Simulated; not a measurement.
Crystal: Bi2S2O.

```
Bi S O
1.0
     3.95410    0.00000    0.00000
     0.00000    3.95410    0.00000
     0.00000    0.00000   14.05058
Bi S O
4 4 2
Direct
  0.00000 0.50000 0.41091
  0.50000 0.00000 0.58909
  0.50000 0.00000 0.13350
  0.00000 0.50000 0.86650
  0.50000 0.00000 0.31251
  0.00000 0.50000 0.68749
  0.00000 0.50000 0.10569
  0.50000 0.00000 0.89431
  0.50000 0.50000 0.50000
  0.00000 0.00000 0.50000
```

The cell comes from a database or a generator and needn't be the stable form of this composition.

| Quantity | Value |
| --- | --- |
| Program | unnamed code |
| Task | relaxation of cell and atoms |
| Functional | LDA |
| Potentials or basis | built-in PAW |
| Cutoff | 420 eV (not typed: the program's choice for these potentials) |
| k mesh | 7 × 7 × 2 |
| Occupations | fermi-dirac, width 0.05 eV |
| Spin | no spin polarisation |

At the start: volume 21.97 Å³/atom.

Task: Where does the relaxation end?

Result: It ends after 8 steps and the volume is 20.90 Å³/atom (-4.9 %); space group P4/nmm (No. 129, to 0.05 Å).

The path:
```csv
step,energy change (eV),largest force (eV/Å),volume (Å³)
1,0.0000,0.0974,219.68
2,-0.1206,0.0549,210.76
3,-0.1253,0.0258,209.24
4,-0.1259,0.0309,209.20
5,-0.1261,0.0009,209.15
6,-0.1164,0.0008,209.15
7,-0.1167,0.0006,208.97
8,-0.1165,0.0006,208.97
```

Final structure:
```yaml
crystal:
  lattice:
    - [3.90537, 0.00000, 0.00000]
    - [0.00000, 3.90537, 0.00000]
    - [0.00000, 0.00000, 13.70126]
  atoms:
    - { symbol: Bi, position: [0.00000, 0.50000, 0.40873] }
    - { symbol: Bi, position: [0.50000, 0.00000, 0.59127] }
    - { symbol: Bi, position: [0.50000, 0.00000, 0.13138] }
    - { symbol: Bi, position: [0.00000, 0.50000, 0.86862] }
    - { symbol: S, position: [0.50000, 0.00000, 0.31384] }
    - { symbol: S, position: [0.00000, 0.50000, 0.68616] }
    - { symbol: S, position: [0.00000, 0.50000, 0.10490] }
    - { symbol: S, position: [0.50000, 0.00000, 0.89510] }
    - { symbol: O, position: [0.50000, 0.50000, 0.50000] }
    - { symbol: O, position: [0.00000, 0.00000, 0.50000] }
```

Caveat: the plane-wave basis is chosen anew once the cell has moved, so the energies of steps on either side of that aren't comparable; the PAW data sets come from PBE, with cores solved anew for the run's functional, which leaves a small shift of forces and pressure.

Timing: the LDA cell relaxation behind this (10 atoms in its input) took 75 s of wall time on 4 threads of Intel Xeon at 2.5 GHz (Skylake/Cascade Lake), with a peak memory of 0.76 GiB. The command was `dft run input.yaml --threads 4 --pin off --max-ram 11264MiB --backend cpu --events-out ev --progress --plain --runs-dir out`. The host was shared with other jobs. The program was a development build.
